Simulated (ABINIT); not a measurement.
# HfO2 (Fm-3m) in ABINIT: further runs

The runs below take HfO2 through equation of state, band structure, with PBE, BLYP, LDA, revPBE.

All numbers are computed with ABINIT 10.8.3 (patched build); they aren't measurements. Logs are shortened: lines on timing, memory, paths and dates and some standing lists are left out, and cuts for length are marked. The log counts tension as positive stress, the text compression.

### 1 The structure

Symmetry: Fm-3m, No. 225, cubic system. Conventional cell: a = 5.115 Å, b = 5.115 Å, c = 5.115 Å, α = 90.00°, β = 90.00°, γ = 90.00°. Hf (site symmetry m-3m) is surrounded by 8 O at 2.21 Å. O (site symmetry -43m) is surrounded by 4 Hf at 2.21 Å.

Measurements of this composition are mostly on another form, of space group No. 14.

### 2 Equation of state, PBE

run.abi reads:

```
# Datasets: one volume each
ndtset 7
getwfk -1
scalecart1 3*0.9795861087
scalecart2 3*0.9864848297
scalecart3 3*0.9932883884
scalecart4 3*1.0000000000
scalecart5 3*1.0066227096
scalecart6 3*1.0131594038
scalecart7 3*1.0196128224

# Pseudopotentials
pp_dirpath "./"
pseudos "Hf.GGA_PBE-JTH.xml, O.GGA_PBE-JTH.xml"

# Structure
acell 6.8348581746 6.8348581746 6.8348581746
rprim
     0.0000000000     0.7071067812     0.7071067812
     0.7071067812     0.0000000000     0.7071067812
     0.7071067812     0.7071067812     0.0000000000
ntypat 2
znucl 72 8
natom 3
typat 1 2 2
xred
     0.0000000000     0.0000000000     0.0000000000
     0.7500000000     0.7500000000     0.7500000000
     0.2500000000     0.2500000000     0.2500000000

# Plane-wave basis
ecut 23.0
pawecutdg 45.0

# k points
kptopt 1
ngkpt 9 9 9
nshiftk 1
shiftk 0.0 0.0 0.0

# Exchange and correlation
ixc 11

# Bands and occupations
nband 16
occopt 3
tsmear 0.00183747

# SCF cycle
nstep 100
tolvrs 1.0e-9

# Output
iomode 3
prtwf 1
prtden 0
prteig 0
prtebands 0
enunit 2
```

Potentials or basis: JTH PAW PBE v2.0.

Started as:

```bash
> abinit run.abi > log 2>&1
```

run.abo:

```text
.Version 10.8.3 of ABINIT
 DATASET    1 : space group Fm -3 m (#225); Bravais cF (face-center cubic)
================================================================================
 Values of the parameters that define the memory need for DATASET  1.
     intxc =       0    ionmov =       0      iscf =      17    lmnmax =      18
     lnmax =       6     mgfft =      30  mpssoang =       3    mqgrid =    3001
     natom =       3  nloc_mem =       2    nspden =       1   nspinor =       1
    nsppol =       1      nsym =      48    n1xccc =       1    ntypat =       2
    occopt =       3   xclevel =       2
       mpw =        1131          nfft =       27000          nkpt =          35
 PAW method is used; the additional fine FFT grid is defined by:
   mgfftf=        45    nfftf =     91125
================================================================================
================================================================================
[... 71 lines left out ...]
 DATASET    7 : space group Fm -3 m (#225); Bravais cF (face-center cubic)
================================================================================
 Values of the parameters that define the memory need for DATASET  7.
     intxc =       0    ionmov =       0      iscf =      17    lmnmax =      18
     lnmax =       6     mgfft =      32  mpssoang =       3    mqgrid =    3001
     natom =       3  nloc_mem =       2    nspden =       1   nspinor =       1
    nsppol =       1      nsym =      48    n1xccc =       1    ntypat =       2
    occopt =       3   xclevel =       2
       mpw =        1283          nfft =       32768          nkpt =          35
 PAW method is used; the additional fine FFT grid is defined by:
   mgfftf=        45    nfftf =     91125
================================================================================
================================================================================

--------------------------------------------------------------------------------
------------- Echo of variables that govern the present computation ------------
--------------------------------------------------------------------------------
 -outvars: echo values of preprocessed input variables --------
            acell      6.8348581746E+00  6.8348581746E+00  6.8348581746E+00 Bohr
              amu      1.78490000E+02  1.59994000E+01
             ecut      2.30000000E+01 Hartree
           enunit           2
           getwfk          -1
              ixc          11
           jdtset        1    2    3    4    5    6    7
         kptrlatt        9    0    0      0    9    0      0    0    9
          kptrlen1     6.02579891E+01
          kptrlen2     6.06823551E+01
          kptrlen3     6.11008674E+01
          kptrlen4     6.15137236E+01
          kptrlen5     6.19211111E+01
          kptrlen6     6.23232075E+01
          kptrlen7     6.27201813E+01
            natom           3
            nband          16
           ndtset           7
            ngfft1         30      30      30
[... 91 lines left out ...]

 chkinp: Checking input parameters for consistency, jdtset=   1.

 chkinp: Checking input parameters for consistency, jdtset=   2.
[... 40 lines left out ...]
 getcut: wavevector=  0.0000  0.0000  0.0000  ngfft=  45  45  45
         ecut(hartree)=     45.000   => boxcut(ratio)=   2.17625

--- Pseudopotential description ------------------------------------------------
- pspini: atom type   1  psp file is ./Hf.GGA_PBE-JTH.xml
 Pseudopotential format is: paw10
 basis_size (lnmax)=  6 (lmn_size= 18), orbitals=   0   0   1   1   2   2
 Spheres core radius: rc_sph= 2.41119446
 Shapefunction is SIN type: shapef(r)=[sin(pi*r/rshp)/(pi*r/rshp)]**2
 Radius for shape functions =  2.41119446
 Compensation charge density is not taken into account in XC energy/potential

- pspini: atom type   2  psp file is ./O.GGA_PBE-JTH.xml
 Pseudopotential format is: paw10
 basis_size (lnmax)=  4 (lmn_size=  8), orbitals=   0   0   1   1
 Spheres core radius: rc_sph= 1.41465230
 Shapefunction is SIN type: shapef(r)=[sin(pi*r/rshp)/(pi*r/rshp)]**2
 Radius for shape functions =  1.20231231
 Compensation charge density is not taken into account in XC energy/potential

   2.44829958E+03                                ecore*ucvol(ha*bohr**3)
--------------------------------------------------------------------------------

[... 1351 lines left out ...]
-Cartesian components of stress tensor (GPa)         [Pressure= -1.7462E+01 GPa]
- sigma(1 1)=  1.74622904E+01  sigma(3 2)=  0.00000000E+00
- sigma(2 2)=  1.74622904E+01  sigma(3 1)=  0.00000000E+00
- sigma(3 3)=  1.74622904E+01  sigma(2 1)=  0.00000000E+00

== END DATASET(S) ==============================================================
================================================================================

 -outvars: echo values of variables after computation  --------
            acell      6.8348581746E+00  6.8348581746E+00  6.8348581746E+00 Bohr
           etotal1    -8.2558046924E+01
           etotal2    -8.2559247841E+01
           etotal3    -8.2559572855E+01
           etotal4    -8.2559111144E+01
           etotal5    -8.2557955537E+01
           etotal6    -8.2556172822E+01
           etotal7    -8.2553821481E+01
            fcart1     6.6650482486E-31 -2.2216827495E-31 -3.7028045826E-31
                      -1.1108413748E-30 -2.2216827495E-31  9.6272919147E-31
                       4.4433654991E-31  4.4433654991E-31 -5.9244873321E-31
            fcart2    -0.0000000000E+00 -0.0000000000E+00 -0.0000000000E+00
                      -8.8245839930E-31 -4.7005771773E-48  8.8245839930E-31
                       8.8245839930E-31  4.7005771773E-48 -8.8245839930E-31
            fcart3    -0.0000000000E+00 -0.0000000000E+00 -0.0000000000E+00
                      -4.3820698697E-31  4.3820698697E-31 -4.3820698697E-31
                       4.3820698697E-31 -4.3820698697E-31  4.3820698697E-31
            fcart4     8.7053182375E-31 -2.9193718007E-47 -8.7053182375E-31
[... 52 lines left out ...]
           xangst3     0.0000000000E+00  0.0000000000E+00  0.0000000000E+00
                       3.8105025775E+00  3.8105025775E+00  3.8105025775E+00
                       1.2701675258E+00  1.2701675258E+00  1.2701675258E+00
           xangst4     0.0000000000E+00  0.0000000000E+00  0.0000000000E+00
                       3.8362499975E+00  3.8362499975E+00  3.8362499975E+00
                       1.2787499992E+00  1.2787499992E+00  1.2787499992E+00
           xangst5     0.0000000000E+00  0.0000000000E+00  0.0000000000E+00
                       3.8616563671E+00  3.8616563671E+00  3.8616563671E+00
                       1.2872187890E+00  1.2872187890E+00  1.2872187890E+00
           xangst6     0.0000000000E+00  0.0000000000E+00  0.0000000000E+00
                       3.8867327602E+00  3.8867327602E+00  3.8867327602E+00
                       1.2955775867E+00  1.2955775867E+00  1.2955775867E+00
           xangst7     0.0000000000E+00  0.0000000000E+00  0.0000000000E+00
                       3.9114896873E+00  3.9114896873E+00  3.9114896873E+00
                       1.3038298958E+00  1.3038298958E+00  1.3038298958E+00
             xred      0.0000000000E+00  0.0000000000E+00  0.0000000000E+00
                       7.5000000000E-01  7.5000000000E-01  7.5000000000E-01
                       2.5000000000E-01  2.5000000000E-01  2.5000000000E-01
 Calculation completed.
```

Run time: 2.1 min. Hardware: 1 thread of Arm Neoverse V2, shared host; peak memory 0.16 GiB.

What came out:

```
Equilibrium volume                      : 10.91 Å³/atom
Bulk modulus                            : 252 GPa
Pressure derivative of the bulk modulus : 4.4
```

Energy against volume, from the lowest point:
| volume (Å³/atom) | energy (meV/atom) |
| --- | --- |
| 10.483 | 13.84 |
| 10.706 | 2.95 |
| 10.929 | 0.00 |
| 11.152 | 4.19 |
| 11.375 | 14.67 |
| 11.598 | 30.84 |
| 11.821 | 52.17 |

Caveat: pressures at fixed basis lie under the slope of the energies.

### 3 Band structure, BLYP

run.abi reads:

```
# Datasets: ground state, then fixed potential
ndtset 2

# Pseudopotentials
pp_dirpath "./"
pseudos "Hf.GGA_PBE-JTH.xml, O.GGA_PBE-JTH.xml"

# Structure
acell 3*1.0
rprim
     0.0000000000     4.8329745637     4.8329745637
     4.8329745637     0.0000000000     4.8329745637
     4.8329745637     4.8329745637     0.0000000000
ntypat 2
znucl 72 8
natom 3
typat 1 2 2
xred
     0.0000000000     0.0000000000     0.0000000000
     0.7500000000     0.7500000000     0.7500000000
     0.2500000000     0.2500000000     0.2500000000

# Plane-wave basis
ecut 23.0
pawecutdg 45.0

# Exchange and correlation
ixc -106131

# Bands and occupations
occopt 3
tsmear 0.05 eV

# SCF cycle
nstep 100

# Output
iomode 3
prtwf 0
prteig 0
prtebands 0
prtden1 1
prtvha1 1
prtvclmb1 1
prtpot1 1

# Dataset 1
kptopt1 1
ngkpt1 9 9 9
nshiftk1 1
shiftk1 0.0 0.0 0.0
nband1 16
tolvrs1 1.0e-9

# Dataset 2: bands along G-X-W-K-G-L-U-W-L-K
iscf2 -2
getden2 1
nband2 20
nbdbuf2 2
tolwfr2 1.0e-12
kptopt2 -9
ndivsm2 6
prteig2 1
kptbounds2
     0.0000000000     0.0000000000     0.0000000000
     0.5000000000     0.0000000000     0.5000000000
     0.5000000000     0.2500000000     0.7500000000
     0.3750000000     0.3750000000     0.7500000000
     0.0000000000     0.0000000000     0.0000000000
     0.5000000000     0.5000000000     0.5000000000
     0.6250000000     0.2500000000     0.6250000000
     0.5000000000     0.2500000000     0.7500000000
     0.5000000000     0.5000000000     0.5000000000
     0.3750000000     0.3750000000     0.7500000000
```

Potentials or basis: JTH PAW PBE v2.0.

Started as:

```bash
> abinit run.abi > log 2>&1
```

It took 67 s on 1 thread of Arm Neoverse V2, shared host; peak memory 0.14 GiB.

The run converged. Its results:

- Free energy: -2245.5733 eV
- Pressure: 0.7 GPa
- Band gap on the k mesh: 3.90 eV, indirect (least direct gap 4.01 eV)
- Band gap along the path: 3.80 eV, direct
- Valence electrons inside the program's atomic spheres: Hf 9.36; O 4.64

Levels at the corners of the path, in eV from the valence-band top:
```
point  band 9  band 10  band 11  band 12  band 13  band 14  band 15  band 16
    Γ   -5.12    -0.59    -0.59    -0.59     3.85     3.85     5.89    10.04
    X   -3.34    -1.48    -1.48     0.00     3.80     5.35     6.43     7.91
    W   -2.46    -2.46    -1.35    -0.20     4.77     5.03     6.87     6.87
    K   -3.22    -2.15    -1.27    -0.32     4.29     5.28     6.72     7.31
    Γ   -5.12    -0.59    -0.59    -0.59     3.85     3.85     5.89    10.04
    L   -2.95    -2.60    -1.76    -1.76     4.52     4.52     6.75     9.07
    U   -3.22    -2.15    -1.27    -0.32     4.29     5.28     6.72     7.31
    W   -2.46    -2.46    -1.35    -0.20     4.77     5.03     6.87     6.87
    L   -2.95    -2.60    -1.76    -1.76     4.52     4.52     6.75     9.07
    K   -3.22    -2.15    -1.27    -0.32     4.29     5.28     6.72     7.31
```

Caveat: the PAW data sets were made with another functional, which shifts forces and pressure a little; spin-orbit coupling is left out, which moves the levels of the heavy elements; the mesh misses the band edges, which the band path finds closer together.

### 4 Equation of state, LDA

run.abi reads:

```
# Datasets: one volume each
ndtset 7
getwfk -1
scalecart1 3*0.9795861087
scalecart2 3*0.9864848297
scalecart3 3*0.9932883884
scalecart4 3*1.0000000000
scalecart5 3*1.0066227096
scalecart6 3*1.0131594038
scalecart7 3*1.0196128224

# Pseudopotentials
pp_dirpath "./"
pseudos "Hf.LDA_PW-JTH.xml, O.LDA_PW-JTH.xml"

# Structure
acell 3.6168511858 3.6168511858 3.6168511858 Angstrom
rprim
     0.0000000000     0.7071067812     0.7071067812
     0.7071067812     0.0000000000     0.7071067812
     0.7071067812     0.7071067812     0.0000000000
ntypat 2
znucl 72 8
natom 3
typat 1 2 2
xred
     0.0000000000     0.0000000000     0.0000000000
     0.7500000000     0.7500000000     0.7500000000
     0.2500000000     0.2500000000     0.2500000000

# Plane-wave basis
ecut 23.0
pawecutdg 45.0

# k points
kptopt 1
ngkpt 9 9 9
nshiftk 1
shiftk 0.0 0.0 0.0

# Exchange and correlation
ixc 7

# Bands and occupations
nband 16
occopt 3
tsmear 0.00183747

# SCF cycle
nstep 100
tolvrs 1.0e-9

# Output
iomode 3
prtwf 1
prtden 0
prteig 0
prtebands 0
```

Potentials or basis: JTH PAW LDA v2.0.

Started as:

```bash
> abinit run.abi > log 2>&1
```

run.abo:

```text
.Version 10.8.3 of ABINIT
 DATASET    1 : space group Fm -3 m (#225); Bravais cF (face-center cubic)
================================================================================
 Values of the parameters that define the memory need for DATASET  1.
     intxc =       0    ionmov =       0      iscf =      17    lmnmax =      18
     lnmax =       6     mgfft =      30  mpssoang =       3    mqgrid =    3001
     natom =       3  nloc_mem =       2    nspden =       1   nspinor =       1
    nsppol =       1      nsym =      48    n1xccc =       1    ntypat =       2
    occopt =       3   xclevel =       1
       mpw =        1131          nfft =       27000          nkpt =          35
 PAW method is used; the additional fine FFT grid is defined by:
   mgfftf=        45    nfftf =     91125
================================================================================
================================================================================
[... 71 lines left out ...]
 DATASET    7 : space group Fm -3 m (#225); Bravais cF (face-center cubic)
[... 1519 lines left out ...]
                       4.3820698667E-31 -3.6517248889E-31  3.6517248889E-31
            fcart4    -2.9017727438E-31  1.4508863719E-31 -1.4508863719E-31
[... 52 lines left out ...]
           xangst3     0.0000000000E+00  0.0000000000E+00  0.0000000000E+00
                       3.8105025801E+00  3.8105025801E+00  3.8105025801E+00
                       1.2701675267E+00  1.2701675267E+00  1.2701675267E+00
           xangst4     0.0000000000E+00  0.0000000000E+00  0.0000000000E+00
                       3.8362500001E+00  3.8362500001E+00  3.8362500001E+00
                       1.2787500000E+00  1.2787500000E+00  1.2787500000E+00
           xangst5     0.0000000000E+00  0.0000000000E+00  0.0000000000E+00
                       3.8616563698E+00  3.8616563698E+00  3.8616563698E+00
                       1.2872187899E+00  1.2872187899E+00  1.2872187899E+00
           xangst6     0.0000000000E+00  0.0000000000E+00  0.0000000000E+00
                       3.8867327629E+00  3.8867327629E+00  3.8867327629E+00
                       1.2955775876E+00  1.2955775876E+00  1.2955775876E+00
           xangst7     0.0000000000E+00  0.0000000000E+00  0.0000000000E+00
                       3.9114896900E+00  3.9114896900E+00  3.9114896900E+00
                       1.3038298967E+00  1.3038298967E+00  1.3038298967E+00
             xred      0.0000000000E+00  0.0000000000E+00  0.0000000000E+00
                       7.5000000000E-01  7.5000000000E-01  7.5000000000E-01
                       2.5000000000E-01  2.5000000000E-01  2.5000000000E-01
 Calculation completed.
```

Run time: 1.8 min. Hardware: 1 thread of Arm Neoverse V2, shared host; peak memory 0.15 GiB.

What came out:

| Item | Value |
| --- | --- |
| Equilibrium volume | 10.29 Å³/atom (rough: see the caveat) |
| Bulk modulus | 290 GPa (rough) |

Energy against volume, from the lowest point:
| volume (Å³/atom) | energy (meV/atom) |
| --- | --- |
| 10.483 | 0.00 |
| 10.706 | 10.90 |
| 10.929 | 28.88 |
| 11.152 | 53.19 |
| 11.375 | 83.06 |
| 11.598 | 117.91 |
| 11.821 | 157.27 |

Caveat: pressures at fixed basis lie under the slope of the energies; the minimum lies near or beyond the end of the volumes run. The run has no spin-orbit coupling, so splittings on Hf are missing.

[end of part 1 of 2]
